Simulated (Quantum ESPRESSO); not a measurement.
TiRu: equation of state with PBE

The system is TiRu.

```
Ru Ti
1.0
     3.06700    0.00000    0.00000
     0.00000    3.06700    0.00000
     0.00000    0.00000    3.06700
Ru Ti
1 1
Direct
  0.00000 0.00000 0.00000
  0.50000 0.50000 0.50000
```

| Quantity | Value |
| --- | --- |
| Program | Quantum ESPRESSO 7.5 |
| Task | equation of state |
| Functional | PBE |
| Potentials or basis | SSSP 1.3 efficiency PBE |
| Cutoff | 816 eV |
| Density cutoff | 5987 eV |
| k mesh | 9 × 9 × 9 |
| Occupations | fermi-dirac, width 0.05 eV |
| Spin | no spin polarisation |

```
Equilibrium volume                      : 14.62 Å³/atom
Bulk modulus                            : 216 GPa
Pressure derivative of the bulk modulus : 4.3
```

Energy against volume, from the lowest point:
```
volume (Å³/atom)  energy (meV/atom)
          13.559              58.48
          13.848              29.59
          14.136              10.88
          14.425               1.32
          14.713               0.00
          15.002               6.11
          15.290              18.87
```

All runs of the series together: 2.7 min on 1 thread of Arm Neoverse V1 (shared host).

PBE usually gives volumes a little too large and moduli too small. Zero-point motion and thermal expansion aren't in these numbers.
